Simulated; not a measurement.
This input for VClO was spoiled on purpose:

```yaml
crystal:
  lattice:
    - [3.335659922, 0.0, 0.0]
    - [0.0, 3.815566793, 0.0]
    - [0.0, 0.0, 8.972920113]
  atoms:
    - { symbol: V, position: [0.0, 0.5, 0.097402034], spin: 2.0, spin_axis: [0.0, 0.0, 1.0] }
    - { symbol: V, position: [0.5, 0.0, 0.902597966], spin: 2.0, spin_axis: [0.0, 0.0, 1.0] }
    - { symbol: Cl, position: [0.5, 0.5, 0.2846923353] }
    - { symbol: Cl, position: [0.0, 0.0, 0.7153076647] }
    - { symbol: O, position: [0.5, 0.5, 0.9533996393] }
    - { symbol: O, position: [0.0, 0.0, 0.0466003607] }
basis:
  ecutwfc: 420
  ecutrho_ratio: 4
kpoints:
  mp_grid: { grid: [8, 8, 4] }
hamiltonian:
  xc: pbe
  hubbard: { sites: [{ species: O, l: f, u_eff: 30.0 }] }
scf:
  occupations: { method: gaussian, width: 0.05 }
  max_iter: 50
output:
  forces: true
  stress: true
magnetization:
  noncollinear: true
  spin_orbit: true
```

Launched as:
```sh
dft run input.yaml --threads 4 --pin off --max-ram 7168MiB --backend cpu --events-out ev --progress --plain --runs-dir out
```

Question: What is wrong with it?

Answer: A U on a shell that isn't there. Against the sound input: hamiltonian.hubbard: {"sites": [{"species": "O", "l": "f", "u_eff": 30.0}]} (the cap on iterations is only a precaution).

What the program printed:

```
Error: inconsistent input (hamiltonian.hubbard.sites[].l, hamiltonian.hubbard.sites[].shell): the file of O doesn't list 4f, and it can't be added: PBE doesn't bind the shell 4f of the free atom, whose level lies at +1.15 eV. Type an atom or ion with it (hamiltonian.pseudopotentials.projection_atoms), take another file or name another shell
```

The input was refused before any iteration. Cost: 0.09 s on 4 threads of Arm Neoverse V2, with other jobs on the host, peak memory 0.1 GiB. The run before the change (PBE with spin–orbit coupling, 420 eV, 8×8×4 mesh) gave:

```tsv
run	P (GPa)	gap on the mesh (eV)	cell moment (μB)	largest force component (eV/Å)
sound	0.0	metal	4.00	0.009
```

The two runs also differ in their start: the sound one had the moments 1.87, 1.87, 0.00, 0.00, 0.00, 0.00 μB typed, and went on from the state of an earlier run.

The chain of runs began from a cell as deposited in COD, expanded in volume. The relaxation kept the space group but changed the cell's proportions, one axis by 8 % at equal volume, so the results may not describe the measured structure. The database's entry of this formula in the relaxed cell's space group, Pmmn, has axes of 3.300 × 3.780 × 7.910 Å and 16.45 Å³/atom (1975), the relaxed one 3.336 × 3.816 × 8.973 Å and 19.03.

Of that run: The structure is built of weakly bound layers, and this functional has no dispersion term, so their spacing and all that hangs on it (volume, the soft elastic constants, low modes, dielectric constants) are poorly given. Compounds of this kind are often insulators, Mott or charge-transfer ones with an open 3d shell, so the metal found may come from the functional, which lacks a U or exact exchange, or from the structure. Only parallel moments were tried, so the real magnetic order may be another.
